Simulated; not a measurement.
**WS2 with Br replacing S: field gradients at two levels of theory**

Cell: a supercell of WS2 (space group P6_3/mmc) built from a structure deposited in the COD, with the ions relaxed around the defect (PBE).

Space group P3m1 (No. 156); a = 9.5400, c = 12.5000 Å, γ = 120.00°.

| site | Wyckoff | site symmetry | x | y | z |
| --- | --- | --- | --- | --- | --- |
| W1 | 1a | 3m. | 0.0000 | 0.0000 | 0.2492 |
| W2 | 6e | 1 | 0.9999 | 0.3333 | 0.2493 |
| W6 | 1b | 3m. | 0.3333 | 0.6667 | 0.2495 |
| W8 | 1c | 3m. | 0.6667 | 0.3333 | 0.2495 |
| W10 | 3d | .m. | 0.1140 | 0.8860 | 0.7512 |
| W12 | 3d | .m. | 0.1107 | 0.5554 | 0.7519 |
| W14 | 3d | .m. | 0.4413 | 0.2207 | 0.7518 |
| Br | 1a | 3m. | 0.0000 | 0.0000 | 0.6038 |
| S20 | 6e | 1 | 0.0003 | 0.3358 | 0.6252 |
| S24 | 1b | 3m. | 0.3333 | 0.6667 | 0.6262 |
| S26 | 1c | 3m. | 0.6667 | 0.3333 | 0.6275 |
| S28 | 3d | .m. | 0.1112 | 0.8888 | 0.1236 |
| S30 | 3d | .m. | 0.1112 | 0.5556 | 0.1238 |
| S32 | 3d | .m. | 0.4445 | 0.2222 | 0.1238 |
| S37 | 1a | 3m. | 0.0000 | 0.0000 | 0.8718 |
| S38 | 6e | 1 | 0.0013 | 0.3338 | 0.8781 |
| S42 | 1b | 3m. | 0.3333 | 0.6667 | 0.8779 |
| S44 | 1c | 3m. | 0.6667 | 0.3333 | 0.8762 |
| S46 | 3d | .m. | 0.1114 | 0.8886 | 0.3747 |
| S48 | 3d | .m. | 0.1109 | 0.5555 | 0.3751 |
| S50 | 3d | .m. | 0.4443 | 0.2222 | 0.3751 |

One atom of each set is listed.

First run. The numbers come from a DFT calculation (PBE, plane waves and PAW, scalar-relativistic, collinear spin, 420 eV cutoff, Γ-centred 3×3×2 k-points, Fermi–Dirac smearing 0.01 eV). Start moments as typed (μB): 1 on each Br, none on the rest.

```json
{"site": "W1", "V_zz (10²¹ V/m²)": "-16.48", "η": "0.00"}
{"site": "W2", "V_zz (10²¹ V/m²)": "-17.26", "η": "0.01"}
{"site": "W6", "V_zz (10²¹ V/m²)": "-16.73", "η": "0.00"}
{"site": "W8", "V_zz (10²¹ V/m²)": "-16.82", "η": "0.00"}
{"site": "W10", "V_zz (10²¹ V/m²)": "19.83", "η": "0.89"}
{"site": "W12", "V_zz (10²¹ V/m²)": "-16.77", "η": "0.07"}
{"site": "W14", "V_zz (10²¹ V/m²)": "-17.16", "η": "0.01"}
{"site": "Br", "V_zz (10²¹ V/m²)": "11.53", "η": "0.00"}
{"site": "S26", "V_zz (10²¹ V/m²)": "-5.09", "η": "0.00"}
{"site": "S30", "V_zz (10²¹ V/m²)": "-4.42", "η": "0.03"}
{"site": "S37", "V_zz (10²¹ V/m²)": "-4.17", "η": "0.00"}
{"site": "S38", "V_zz (10²¹ V/m²)": "-4.50", "η": "0.22"}
{"site": "S44", "V_zz (10²¹ V/m²)": "-5.00", "η": "0.00"}
{"site": "S46", "V_zz (10²¹ V/m²)": "-4.27", "η": "0.04"}
```

Second run. The same atoms and settings, except that the functional is r2SCAN and the cutoff is 500 eV.

**Question.** Given the first result, estimate the second.

**Answer.** 

```csv
site,V_zz,η,change of V_zz
W1,-16.39,0.00,+0.09
W2,-17.18,0.01,+0.08
W6,-16.63,0.00,+0.10
W8,-16.73,0.00,+0.09
W10,20.2,0.87,+0.35
W12,-16.73,0.06,+0.04
W14,-17.03,0.01,+0.13
Br,11.57,0.00,+0.04
S26,-5.15,0.00,-0.06
S30,-4.48,0.03,-0.06
S37,-4.17,0.00,0.00
S38,-4.56,0.22,-0.06
S44,-5.08,0.00,-0.08
S46,-4.36,0.04,-0.09
```

The largest change of V_zz is on W10, from 19.83 to 20.2. In per cent, |V_zz| changes by -1 to +2 on W, 0 on Br, 0 to +2 on S (all sites that start above 2). The table leaves out 7 of the 21 sites, with |V_zz| up to 4.53; their tensors move by 0.07 at most along any direction. The statements above cover all sites.

The defect repeats with the cell of 54 atoms, so it feels its images: sites between two images don't show the values beside a lone defect, and zeros or small values of η there can come from the images' arrangement. S and W carry a gradient in the pure host already, so the values there aren't the defect's effect alone. The relaxation keeps the site symmetry 3m of the start, so the impurity can move only along its axis; a distortion that would localise the partly filled state isn't explored. The defect cell has no gap above 0.1 eV on its mesh, so the values can hang on the smearing and the k-mesh. Without spin–orbit coupling the gradients at and beside W can be off by some per cent, at some sites by far more. The start moments die out, and the run ends without spin.
For the second run: The program didn't check the stability of this electronic state in full, so a lower one may lie near.

Of two timed runs behind this (inputs of 54 atoms), the shorter took 16 min of wall time and the longer 25 min, on 4 threads of Arm Neoverse N1. Launch command: `dft run input.yaml --threads 4 --pin off --max-ram 10240MiB --backend cpu --events-out ev --progress --plain --runs-dir out`. The machines were shared with other jobs. The program was a development build.
